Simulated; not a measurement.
# SrN2: stress in a strained cell

Aim: deform SrN2 (zz strain of -2 %) and compute stress, forces and field gradients with LAPW, PAW and all-electron datasets made for the crystal.

Computed with an electronic-structure code (DFT PBEsol, scalar-relativistic, unless a step's input says otherwise).

**1. Starting point**

Symmetry: I4/mmm, No. 139, tetragonal system. Conventional cell: a = 3.812 Å, b = 3.812 Å, c = 6.283 Å, α = 90.00°, β = 90.00°, γ = 90.00°. Around Sr (site symmetry 4/mmm) lie 10 N at 2.53 to 2.76 Å. N (site symmetry 4mm) has 1 N at 1.23 Å as nearest neighbours.

Coordinates:

```
CELL_PARAMETERS angstrom
-1.90595 1.90595 3.14130
1.90595 -1.90595 3.14130
1.90595 1.90595 -3.14130
ATOMIC_POSITIONS crystal
Sr 0.00000 0.00000 0.00000
N 0.40240 0.40240 0.00000
N 0.59760 0.59760 0.00000
```

Atoms are numbered in the order of the input: Sr1, N2, N3.

**2. The deformed structure**

Space group I4/mmm before, I4/mmm after.

**3. All-electron LAPW**

input.yaml reads:

```yaml
crystal:
  lattice:
    - [-1.90595, 1.90595, 3.078474]
    - [1.90595, -1.90595, 3.078474]
    - [1.90595, 1.90595, -3.078474]
  atoms:
    - { symbol: Sr, position: [0.0, 0.0, 0.0] }
    - { symbol: "N", position: [0.4024, 0.4024, 0.0] }
    - { symbol: "N", position: [0.5976, 0.5976, 0.0] }
kpoints:
  mp_grid: { grid: [11, 11, 11] }
  band_path:
    path:
      - [0.0, 0.0, 0.0]
      - [0.0, 0.0, 0.5]
      - [0.25, 0.25, 0.25]
      - [0.0, 0.5, 0.0]
      - [0.0, 0.0, 0.0]
      - [0.5, 0.5, -0.5]
      - [0.3458279142, 0.6541720858, -0.3458279142]
      - [-0.3458279142, 0.3458279142, 0.3458279142]
      - [0.0, 0.0, 0.0]
    npoints: 5
scf:
  occupations: { method: fermi_dirac, width: 0.01 }
hamiltonian:
  xc: pbesol
  pseudopotentials: { kind: all_electron, lapw: { basis_error: 0.0005 } }
output:
  forces: true
  stress: true
  eigenvalues: true
```

On the command line:

```sh
$ dft run input.yaml --threads 1 --pin off --max-ram 4096MiB --backend cpu --events-out ev --progress --plain --runs-dir out
```

Standard output (excerpt; [...] marks lines left out):

```text
LAPW: plane waves up to 15.238 Å⁻¹, error target 5.0e-4 eV per atom; small_component_spin mean_spin; N in spheres of 0.601 Å, 7 of its electrons in bands, Dirac shells []; Sr in spheres of 0.807 Å, 28 of its electrons in bands, Dirac shells []
[...]
Pseudopotentials: kind: all_electron
Pseudopotential: Sr, LAPW, valence charge 28, Koelling and Harmon's equation, gaussian nucleus
Pseudopotential: N, LAPW, valence charge 7, Koelling and Harmon's equation, gaussian nucleus
Functional definition: PBEsol
[...]
Crystal: 3 atoms, lattice volume = 44.732 Å³
Basis set: ecut = 884.660755010342 eV, 2687 PW (Γ), exchange–correlation at level 2
Bands: 26, of which v1, the nominal top of the filled ones, is band 21 counted from 1 (20 counted from 0)
Symmetry: 16 space group operations
Space group: I4/mmm (ITA 139), of the structure as read, at distance tolerance 3.5e-5 Å
k-points: 126 of 1331
[...]
SCF iter   1: F=—  HF=-89439.394127 eV  |F-HF|=—  |Δ(HF+E_count)|=         —  Δρ=8.36e-2  dr2=3.74e0  ethr=8.86e-3  ⟨swp⟩=2.1  Hψ=20816  notcnv=0
[...]
the basis was enlarged: its passes take 92.2 KiB over the memory plan, 1 of 1 planned eigensolver slots
[...]
SCF iter   7: F=-89438.131300 eV  HF=-89438.131300 eV  |F-HF|=2.76e-8  |Δ(HF+E_count)|=   2.18e-6  Δρ=1.07e-5  dr2=2.96e-8  ethr=6.96e-9  ⟨swp⟩=3.0  Hψ=8990  notcnv=0
[...]
NSCF: frozen V_eff on 41 k-points
SCF converged after 7 iterations
Free energy (F): -89438.131300 eV
[...]
E sigma→0 (E₀):  -89438.131120 eV
Entropy (-TS):   -0.000360 eV (-0.120 meV/atom)
Fermi energy:    11.124861 eV
[...]
--- Forces (eV/Å), atoms counted from 1 ---
  atom   1  Sr     0.00000000     0.00000000     0.00000000
  atom   2  N      0.00000000    -0.00000000    -2.90632067
  atom   3  N      0.00000000     0.00000000     2.90632067
[...]
--- Stress (GPa, compression-positive) ---
       -1.412502       0.000000       0.000000
        0.000000      -1.412502      -0.000000
        0.000000      -0.000000      12.933697
  P = ⅓ Tr σ = 3.3696 GPa (33.696 kbar)
--- Band table (eV; the first three rows and the last of 126) ---
  k-point 0: bands = ["-366.0040", "-365.9916", "-316.2916", "-238.9093", "-238.9093", "-238.8584", "-111.1164", "-111.1143", "-111.0749", "-111.0749", "-111.0672", "-24.2231", "-11.6512", "-6.2405", "-6.2405", "-6.0918", "1.1502", "3.1515", "4.2710", "4.2710", "10.0212", "10.0212", [...]
[...]
```

Wall time 3.7 min (1 thread of Arm Neoverse V1, shared host); peak memory 1.7 GiB.

In short: pressure 3.37 GPa; no gap; largest force 2.906 eV/Å.

**4. PAW on the default files**

input.yaml reads:

```yaml
crystal:
  lattice:
    - [-1.90595, 1.90595, 3.078474]
    - [1.90595, -1.90595, 3.078474]
    - [1.90595, 1.90595, -3.078474]
  atoms:
    - { symbol: Sr, position: [0.0, 0.0, 0.0] }
    - { symbol: "N", position: [0.4024, 0.4024, 0.0] }
    - { symbol: "N", position: [0.5976, 0.5976, 0.0] }
kpoints:
  mp_grid: { grid: [11, 11, 11] }
scf:
  occupations: { method: fermi_dirac, width: 0.01 }
hamiltonian:
  xc: pbesol
  pseudopotentials: { kind: paw }
output:
  forces: true
  stress: true
  eigenvalues: true
  efg: { contact_densities: true }
  write_density: true
  write_potential: true
  elf: true
  volumetric_format: npy
```

On the command line:

```sh
$ dft run input.yaml --threads 1 --pin off --max-ram 4096MiB --backend cpu --events-out ev --progress --plain --runs-dir out
```

Standard output (excerpt; [...] marks lines left out):

```text
Sr: output.efg is read without spin–orbit coupling, which moves field gradients at and beside such atoms by some per cent and up to a factor of two; PAW files take it under magnetization.noncollinear and magnetization.spin_orbit
[...]
Pseudopotentials: kind: paw
Pseudopotential: Sr, paw, valence charge 10, recommended cutoff 420 eV (normal)
Pseudopotential: N, paw, valence charge 5, recommended cutoff 420 eV (normal)
[... 1 set-up line as earlier in the session ...]
[...]
Crystal: 3 atoms, lattice volume = 44.732 Å³
Basis set: ecut = 420 eV, 895 PW (Γ), exchange–correlation on 60×60×60 points (8 copies of the dense FFT grid, shifted against one another)
Bands: 14, of which v1, the nominal top of the filled ones, is band 10 counted from 1 (9 counted from 0)
[... 2 set-up lines as earlier in the session ...]
k-points: 126 of 1331
[...]
--- Stress (GPa, compression-positive) ---
       -1.437662       0.000000      -0.000000
        0.000000      -1.437662      -0.000000
       -0.000000      -0.000000      12.794756
  P = ⅓ Tr σ = 3.3065 GPa (33.065 kbar)
--- PAW observables at the nuclei: V_zz in 10²¹ V/m², potentials from the cell's mean, atoms counted from 1 ---
  atom   1  Sr V_zz =   -13.075735   η = 0.0000   by run symmetry: allowed
            electrostatic potential = -5510.117516 V   contact ρ = 400375.926515 e/Å³
  atom   2  N  V_zz =    -2.197083   η = 0.0000   by run symmetry: allowed
            electrostatic potential = -514.218537 V   contact ρ = 1406.994040 e/Å³
  atom   3  N  V_zz =    -2.197083   η = 0.0000   by run symmetry: allowed
            electrostatic potential = -514.218537 V   contact ρ = 1406.994040 e/Å³
--- Band table (eV; the first three rows and the last of 126) ---
  k-point 0: bands = ["-25.3788", "-12.7859", "-7.3958", "-7.3958", "-7.2465", "0.0027", "1.9944", "3.1159", "3.1159", "8.8689", "8.8689", "11.8795", "11.9791", "14.4288"]
[...]
```

It took 7.5 s on 1 thread of Arm Neoverse V1, shared host; peak memory 0.38 GiB.

This run gives: pressure 3.31 GPa; no gap; largest force 2.871 eV/Å; Vzz Sr1 -13.08 (η = 0.00), N2 -2.20 (η = 0.00) (10²¹ V/m²).

The fields are shown in the conventional cell of this run's space group, carried over from its grid by interpolation.

Density in a lattice plane of the grid's cell (edges 3.81 and 6.16 Å, at 0.000 of the third edge), which holds Sr and N.

Values in e/Å³, 12 rows by 8 columns:
```
2.53 1.83 0.39 0.06 0.03 0.06 0.39 1.83
0.56 0.35 0.11 0.05 0.04 0.05 0.11 0.35
0.43 0.28 0.11 0.05 0.04 0.05 0.11 0.28
2.91 1.41 0.27 0.07 0.04 0.07 0.27 1.41
3.69 2.18 0.35 0.07 0.03 0.07 0.35 2.18
3.57 1.56 0.28 0.06 0.03 0.06 0.28 1.56
3.69 2.18 0.35 0.07 0.03 0.07 0.35 2.18
2.91 1.41 0.27 0.07 0.04 0.07 0.27 1.41
0.43 0.28 0.11 0.05 0.04 0.05 0.11 0.28
0.56 0.35 0.11 0.05 0.04 0.05 0.11 0.35
2.53 1.83 0.39 0.06 0.03 0.06 0.39 1.83
1.05 2.56 0.70 0.08 0.03 0.08 0.70 2.56
```
Columns run along the first of these edges and rows up along the second, over one cell in 8 and 12 even steps from the bottom left corner. Atoms in the plane (fractional): Sr at (0.00, 0.00), N at (0.00, 0.40), N at (0.00, 0.60).

ELF in the same plane.

Values, 12 rows by 8 columns:
```
0.72 0.85 0.60 0.04 0.02 0.04 0.60 0.85
0.44 0.33 0.08 0.05 0.06 0.05 0.09 0.33
0.50 0.41 0.21 0.10 0.08 0.10 0.22 0.42
0.77 0.87 0.72 0.20 0.06 0.20 0.72 0.87
0.07 0.66 0.64 0.15 0.02 0.15 0.65 0.66
0.87 0.71 0.34 0.05 0.01 0.05 0.34 0.71
0.07 0.66 0.65 0.15 0.02 0.15 0.64 0.66
0.77 0.87 0.72 0.20 0.06 0.20 0.72 0.87
0.50 0.42 0.22 0.10 0.08 0.10 0.21 0.41
0.44 0.33 0.09 0.05 0.06 0.05 0.08 0.33
0.72 0.85 0.60 0.04 0.02 0.04 0.60 0.85
0.00 0.67 0.79 0.06 0.01 0.06 0.79 0.67
```
Columns run along the first of these edges and rows up along the second, over one cell in 8 and 12 even steps from the bottom left corner. Atoms in the plane (fractional): Sr at (0.00, 0.00), N at (0.00, 0.40), N at (0.00, 0.60).

Both are smooth fields of the valence electrons: close to the nuclei they are not physical.

The highest ELF values outside the cores: 0.88 beside N, off the lines to its neighbours, 0.7 Å from N; 0.87 on the N–N line, 0.6 Å from N.

**5. All-electron PAW on datasets made for the crystal**

Changes to input.yaml since step 4:

```diff
@@ -15,3 +15,3 @@
   xc: pbesol
-  pseudopotentials: { kind: paw }
+  pseudopotentials: { kind: all_electron, datasets: crystal }
 output:
@@ -21,5 +21 @@
   efg: { contact_densities: true }
-  write_density: true
-  write_potential: true
-  elf: true
-  volumetric_format: npy
```

On the command line:

```sh
$ dft run input.yaml --threads 1 --pin off --max-ram 4096MiB --backend cpu --events-out ev --progress --plain --runs-dir out
```

Standard output (excerpt; [...] marks lines left out):

```text
[...]
Sr: output.efg is read without spin–orbit coupling, which moves field gradients at and beside such atoms by some per cent and up to a factor of two; PAW files take it under magnetization.noncollinear and magnetization.spin_orbit
[...]
[... 1 set-up line as earlier in the session ...]
Pseudopotential: Sr, paw, valence charge 10, recommended cutoff 920 eV (normal), Koelling and Harmon's equation, gaussian nucleus
Pseudopotential: N, paw, valence charge 5, recommended cutoff 920 eV (normal), Koelling and Harmon's equation, gaussian nucleus
[... 1 set-up line as earlier in the session ...]
[...]
Crystal: 3 atoms, lattice volume = 44.732 Å³
Basis set: ecut = 920 eV, 2839 PW (Γ), exchange–correlation on 90×90×90 points (8 copies of the dense FFT grid, shifted against one another)
Bands: 14, of which v1, the nominal top of the filled ones, is band 10 counted from 1 (9 counted from 0)
[... 1 set-up line as earlier in the session ...]
[...]
--- Stress (GPa, compression-positive) ---
       -1.411959       0.000000       0.000000
        0.000000      -1.411959       0.000000
        0.000000      -0.000000      12.935968
  P = ⅓ Tr σ = 3.3707 GPa (33.707 kbar)
--- PAW observables at the nuclei: V_zz in 10²¹ V/m², potentials from the cell's mean, atoms counted from 1 ---
  atom   1  Sr V_zz =   -12.897613   η = 0.0000   by run symmetry: allowed
            electrostatic potential = -5508.222192 V   contact ρ = 400442.212298 e/Å³
  atom   2  N  V_zz =    -2.447524   η = 0.0000   by run symmetry: allowed
            electrostatic potential = -513.389460 V   contact ρ = 1407.206894 e/Å³
  atom   3  N  V_zz =    -2.447524   η = 0.0000   by run symmetry: allowed
            electrostatic potential = -513.389460 V   contact ρ = 1407.206894 e/Å³
--- Band table (eV; the first three rows and the last of 126) ---
  k-point 0: bands = ["-24.2233", "-11.6510", "-6.2406", "-6.2406", "-6.0920", "1.1504", "3.1516", "4.2712", "4.2712", "10.0213", "10.0213", "13.0328"]
[...]
```

Wall time 49 s (1 thread of Arm Neoverse V1, shared host); peak memory 1.3 GiB.

Read from it: pressure 3.37 GPa; no gap; largest force 2.907 eV/Å; Vzz Sr1 -12.90 (η = 0.00), N2 -2.45 (η = 0.00) (10²¹ V/m²).

**6. Stress and forces compared**

Stress (GPa, compression positive):

```
          method     xx     yy     zz    yz    xz    xy
            LAPW  -1.41  -1.41  12.93  0.00  0.00  0.00
             PAW  -1.44  -1.44  12.79  0.00  0.00  0.00
crystal datasets  -1.41  -1.41  12.94  0.00  0.00  0.00
```

Forces (eV/Å):

```csv
atom,LAPW x,LAPW y,LAPW z,PAW x,PAW y,PAW z,crystal datasets x,crystal datasets y,crystal datasets z
Sr1,0.000,0.000,0.000,0.000,0.000,0.000,0.000,0.000,0.000
N2,0.000,0.000,-2.906,0.000,0.000,-2.871,0.000,0.000,-2.907
N3,0.000,0.000,2.906,0.000,0.000,2.871,0.000,0.000,2.907
```

| method | pressure (GPa) | largest force (eV/Å) | Vzz Sr1 (10²¹ V/m²) | Vzz N2 (10²¹ V/m²) | SCF cycles, all passes |
| --- | --- | --- | --- | --- | --- |
| LAPW | 3.37 | 2.906 | – | – | 7 |
| PAW | 3.31 | 2.871 | -13.08 | -2.20 | 6 |
| crystal datasets | 3.37 | 2.907 | -12.90 | -2.45 | 8 |

**7. What came out**

| quantity | value |
| --- | --- |
| pressure | LAPW 3.37, PAW 3.31, crystal datasets 3.37 GPa |
| largest shear or deviatoric stress (LAPW) | 9.56 GPa |

In words: The largest part of the stress beyond the pressure is 9.56 GPa in size, in the zz component; the atoms are carried along and not relaxed. No run of the undeformed cell stands beside it, so the pressure holds what the given cell had before the change. PAW: stress within 0.14 GPa of LAPW, forces within 35 meV/Å. Crystal datasets: stress within 0.01 GPa of LAPW, forces within 1 meV/Å.
